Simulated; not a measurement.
ZnO2H2 (P-3m1) from a database of computed structures, relaxed with r2SCAN+rVV10, was run in a plane-wave code under altered settings. All numbers are computed, without spin polarisation but where a row says otherwise.

```xyz
5
Lattice="3.1745 0.0000 0.0000 -1.5872 2.7492 0.0000 0.0000 0.0000 4.5244" Properties=species:S:1:pos:R:3 pbc="T T T"
Zn    0.0000    0.0000    0.0000
H     1.5872    0.9164    2.5272
H     0.0000    1.8328    1.9972
O     1.5872    0.9164    3.4919
O     0.0000    1.8328    1.0325
```

The base run's other keys:
```yaml
kpoints:
  mp_grid: { grid: [6, 6, 4] }
hamiltonian:
  xc: hse06
scf:
  occupations: { method: fixed }
  n_extra_bands: 5
```

It takes 14 iterations with 771 plane waves at 420 eV and 24 k points, and leaves a mean stress of +2.13 GPa. The gap over this mesh is 4.558 eV. It ran on 4 threads of Arm Neoverse V1, on a shared host.

Outcomes, with energy and stress as changes against the base:
```
                                 setting    outcome  ΔF (meV/atom)  Δ mean stress (GPa)  gap on the mesh (eV)  iterations  wall time
PBE hybrid, exx coeff 0.4, omega 0.3 1/Å  converged              –                 -2.4                 5.350          17       15 s
               scf.exx.max_outer_iter: 2  converged            0.0                  0.0                 4.558          18       14 s
    scf.convergence.dr2_threshold: 1e-12  converged            0.0                  0.0                 4.558          17       14 s
```
A dash marks a value that wasn't obtained or can't be compared. Stress is positive in compression. The base took 14 s.

- PBE hybrid, exx coeff 0.4, omega 0.3 1/Å. That is 40 % exact exchange, screened with ω = 0.3 1/Å, against HSE06's 25 % screened at 0.208 1/Å. The mean stress moves by -2.4 GPa and the gap on the mesh by +0.792 eV (to 5.350). Totals of different functionals aren't comparable.

Within 1 meV an atom, 0.1 GPa and 0.005 eV of the base stay: scf.exx.max_outer_iter: 2; scf.convergence.dr2_threshold: 1e-12.

The program warns that its thresholds are loose for a hybrid's stress.

The meshes of the hybrids are coarse, so their gaps aren't converged to the digits shown.
